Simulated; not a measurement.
NaCuO2 (C2/m) from LDA to hybrids

All numbers come from an electronic-structure code. Calculated for a static, non-magnetic cell.

A 4-atom cell of NaCuO2 (C2/m) from a materials database, relaxed with r2SCAN. The symmetry is C2/m (No. 12, monoclinic); a = 6.390 Å, b = 2.729 Å, c = 6.076 Å, β = 120.8° in the conventional setting, 11.38 Å³ an atom. Around Na lie 6 O at 2.35–2.38 Å; around Cu lie 4 O at 1.83 Å; around O lie 2 Cu at 1.83 Å and 3 Na at 2.35–2.38 Å.

```xyz
4
Lattice="3.1949 -1.3646 -0.0070 3.1949 1.3646 -0.0070 -3.0976 0.0000 5.2277" Properties=species:S:1:pos:R:3 pbc="T T T"
Na   -1.5488    0.0000    2.6138
Cu    0.0000    0.0000    0.0000
O     2.9267    0.0000    1.1791
O     0.3654    0.0000    4.0346
```

Band edges at fixed r2SCAN geometry:
```tsv
level	k mesh	gap (eV)	kind	edges	least direct gap (eV)	rough cost
LDA	10×10×6	0.37	indirect	A → D₂–A (0.50)	0.83	25 core-seconds
PBE	10×10×6	0.51	indirect	A → D₂–A (0.50)	0.95	25 core-seconds
r2SCAN	10×10×6	0.86	indirect	A → D₂–A (0.50)	1.31	60 core-seconds
r2SCANh	8×8×4	1.93	indirect	A → D₂–A (0.50)	2.34	12 core-minutes
HSE06	8×8×4	2.52	indirect	A → D₂–A (0.50)	2.86	11 core-minutes
DDH-PBE0	8×8×4	2.49	indirect	A → D₂–A (0.50)	2.86	13 core-minutes
PBE0	8×8×4	3.28	indirect	A → D₂–A (0.50)	3.62	10 core-minutes
```
PBE: smearing of 0.02 eV; the others have fixed occupations.
Wave cutoffs: 420 eV, 500 eV (r2SCAN, r2SCANh).
Points off the special ones are mesh points or PBE's searched band edges, reused at the other levels.
Costs come from shared machines and give only the order; PBE's includes the band path. The runs had 2 threads of Arm Neoverse N1 (shared host).

With HSE06 the valence top lies at A and the conduction bottom at D₂–A (0.50 of the way from D₂), 2.52 eV higher; the smallest vertical gap, at D₂–A (0.55 of the way from D₂), is 2.86 eV.

r2SCAN covers 18 % of the step from PBE to HSE06, while HSE06 needs about 11 times r2SCAN's cost (on a coarser mesh). All these functionals give a gap of the same kind, indirect.

r2SCAN (ground state on 8×8×4): The electronic dielectric tensor ε∞ is a tensor with principal values 2.81, 4.00, 8.26. Born charges, averaged over directions: Na +1.18, Cu +1.97, O -1.58 e. PBE (ground state on 8×8×4): The clamped-ion dielectric constant comes out as a tensor with principal values 3.08, 4.62, 8.95. Born charges, averaged over directions: Na +1.20, Cu +1.87, O -1.53 e.

On the PBEsol cell (a = 6.490 Å, b = 2.736 Å, c = 6.057 Å, β = 120.7°), with PBEsol: All optical modes at Γ are real, from 145 to 654 cm⁻¹ without the longitudinal term; this says nothing of other wave vectors. With the long-range field the highest mode reaches 703 cm⁻¹. The program warns that the force constants, and all that is formed from them, aren't settled on this k mesh. The electronic dielectric tensor ε∞ is a tensor with principal values 3.10, 4.74, 9.09. With the ions relaxed, ε⁰ is a tensor with principal values 5.0, 7.4, 14.2. Born charges, averaged over directions: Na +1.20, Cu +1.84, O -1.52 e.

The meshes of the hybrids are coarse, so their gaps aren't converged to the digits shown.
